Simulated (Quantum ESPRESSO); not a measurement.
## InRh in Quantum ESPRESSO: convergence with SCF threshold

Input of the first run (SCF threshold 0.001 Ry); the others differ in this setting and in those tied to it:

Contents of pw.in:

```
&CONTROL
  calculation = 'scf'
  prefix = 'pwscf'
  outdir = './tmp'
  pseudo_dir = './pseudo'
  tprnfor = .true.
  tstress = .true.
  disk_io = 'nowf'
/
&SYSTEM
  ibrav = 0
  nat = 2
  ntyp = 2
  ecutwfc = 88
  nbnd = 22
  occupations = 'smearing'
  smearing = 'gaussian'
  degauss = 0.00367493
/
&ELECTRONS
  conv_thr = 0.001
  electron_maxstep = 120
  mixing_beta = 0.5
/
ATOMIC_SPECIES
In   114.8180 In.upf
Rh   102.9055 Rh.upf
CELL_PARAMETERS angstrom
   3.1960000000    0.0000000000    0.0000000000
   0.0000000000    3.1960000000    0.0000000000
   0.0000000000    0.0000000000    3.1960000000
ATOMIC_POSITIONS crystal
In     0.5000000000    0.5000000000    0.5000000000
Rh     0.0000000000    0.0000000000    0.0000000000
K_POINTS automatic
8 8 8 0 0 0
```

Potentials or basis: PseudoDojo 0.5 SR PBE standard.

Command:

```console
$ OMP_NUM_THREADS=1 pw.x -in pw.in > pw.out
```

Hardware: 1 thread of Arm Neoverse V2 (shared host).

Problem. The values tried are 0.001 Ry, 0.0001 Ry, 1e-05 Ry, 1e-06 Ry, 1e-07 Ry, 1e-08 Ry, 1e-10 Ry, 1e-12 Ry, loosest first. From which on does the pressure stay within 0.1 GPa of the tightest run that finished?

Solution. From 1e-08 Ry on.

| SCF threshold | energy less the tightest run, at zero smearing (meV/atom) | pressure (GPa) | SCF cycles | CPU time (s) | peak memory (GiB) |
| --- | --- | --- | --- | --- | --- |
| 0.001 Ry | 0.15 | 8.25 | 4 | 14 | 0.08 |
| 0.0001 Ry | 0.02 | 6.60 | 5 | 17 | 0.08 |
| 1e-05 Ry | 0.02 | 6.60 | 5 | 17 | 0.08 |
| 1e-06 Ry | 0.00 | 6.75 | 6 | 19 | 0.08 |
| 1e-07 Ry | 0.00 | 6.54 | 7 | 22 | 0.08 |
| 1e-08 Ry | 0.00 | 6.66 | 9 | 26 | 0.08 |
| 1e-10 Ry | 0.00 | 6.64 | 10 | 29 | 0.08 |
| 1e-12 Ry | 0.00 | 6.64 | 13 | 36 | 0.08 |

Against the tightest run, the energy stays within 1 meV/atom from 0.001 Ry on. The tightest run that finished is the yardstick and may itself not be fully converged.

Quantum ESPRESSO was version 7.5.
